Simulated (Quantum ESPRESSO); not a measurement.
**SnIr under changes of volume**

One of the cells (19.055 Å³/atom); the others are scaled copies at fixed shape and fractional positions:

```
CELL_PARAMETERS angstrom
3.98000 0.00000 0.00000
-1.99000 3.44678 0.00000
0.00000 0.00000 5.55600
ATOMIC_POSITIONS crystal
Ir 0.00000 0.00000 0.50000
Ir 0.00000 0.00000 0.00000
Sn 0.66667 0.33333 0.75000
Sn 0.33333 0.66667 0.25000
```

| Property | Result |
| --- | --- |
| Program | Quantum ESPRESSO 7.5 |
| Functional | LDA |
| Potentials or basis | GBRV 1.5 LDA |
| Cutoff | 925 eV |
| Density cutoff | 7401 eV |
| k mesh | 8 × 8 × 5 |
| Occupations | fermi-dirac, width 0.05 eV |
| Spin | no spin polarisation |

```tsv
volume (Å³/atom)	energy over the lowest point (meV/atom)	pressure (GPa)
17.911	28.11	10.3
18.292	8.73	5.6
18.673	0.00	1.4
19.055	0.71	-2.4
19.436	9.74	-5.7
19.817	?	?
20.198	49.19	-11.2
```

Task: What does the run at 19.817 Å³/atom give?

Result: Energy over the lowest point 26.19 meV/atom; pressure -8.6 GPa.

Worked out: A Birch-Murnaghan fit of order 3 (a polynomial in V^(-2/3)) to the other rows has its minimum at 18.83 Å³/atom with B0 = V·E''(V) = 186 GPa and B' = 5.0 at fixed shape and positions, which overstates the stiffness. It gives 26.19 meV/atom at 19.817 Å³/atom, against the run's 26.19, and -dE/dV = -8.3 GPa, against -8.6.

Energies are extrapolated to zero smearing.

Run times: 7 timed runs behind this (LDA single point; inputs of 4 atoms) needed 38 to 51 s of wall time each (median 41 s), on 2 MPI ranks of Intel Xeon 6975P-C (Granite Rapids). Launch command: `OMP_NUM_THREADS=1 mpirun -n 2 pw.x -nk 2 -in pw.in > pw.out`. The hosts were shared with other jobs, which can slow a run.
